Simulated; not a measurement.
CrCuO2:

```
CELL_PARAMETERS angstrom
1.48670 0.85835 5.70000
-1.48670 0.85835 5.70000
0.00000 -1.71669 5.70000
ATOMIC_POSITIONS crystal
Cu 0.00000 0.00000 0.00000
Cr 0.50000 0.50000 0.50000
O 0.89208 0.89208 0.89208
O 0.10792 0.10792 0.10792
```

| Quantity | Value |
| --- | --- |
| Program | unnamed code |
| Task | single point |
| Functional | PBE |
| Potentials or basis | built-in PAW |
| Cutoff | 420 eV (not typed: the program's choice for these potentials) |
| k mesh | 10 × 10 × 10 |
| Occupations | fermi-dirac, width 0.05 eV |
| Spin | collinear spin, ferromagnetic start |
| Starting moments | [0.6, 3.0, 0.0, 0.0] μB |

On this cell: pressure 4.1 GPa; largest force 0.026 eV/Å; net moment 3.00 μB per cell; site moments Cu +0.01; Cr +2.40; O +0.01 μB; band gap on the k mesh 1.11 eV, indirect (least direct gap 1.28 eV).

The same run follows on a disturbed copy (atoms moved at random, drawn with an rms of 0.05 Å):

```
Cu Cr O
1.0
     1.48670    0.85835    5.70000
    -1.48670    0.85835    5.70000
     0.00000   -1.71669    5.70000
Cu Cr O
1 1 2
Direct
  0.98627 0.00345 0.01315
  0.50832 0.49735 0.49139
  0.89253 0.89678 0.88614
  0.10497 0.11675 0.09947
```

Problem. What changes?

Solution. The energy moves by +5.2 meV/atom; pressure 4.1 GPa; largest force 0.719 eV/Å; net moment 3.00 μB per cell; site moments Cu +0.01; Cr +2.38; O +0.01 μB; band gap on the k mesh 1.09 eV, indirect (least direct gap 1.26 eV).

Forces on the atoms (eV/Å):
```
Cu   0.027  0.130 -0.707
Cr  -0.427 -0.025  0.271
O    0.128 -0.040  0.047
O    0.272 -0.065  0.390
```

Stress tensor (GPa, compression positive):
```
 4.00  0.26 -0.46
 0.26  4.08  0.23
-0.46  0.23  4.34
```

Caveats: only a ferromagnetic start was run, and an antiferromagnetic order may lie lower in energy.

A k mesh can miss the band edges.

Timing: of two timed runs behind this (PBE single point; inputs of 4 atoms), the shorter needed 15 s of wall time and the longer 3.5 min, on one thread of Intel Xeon at 2.3 GHz. Launch command: `dft run input.yaml --threads 1 --pin off --max-ram 3584MiB --backend cpu --events-out ev --progress --plain --runs-dir out`. The hosts were shared, and the program was a development build.
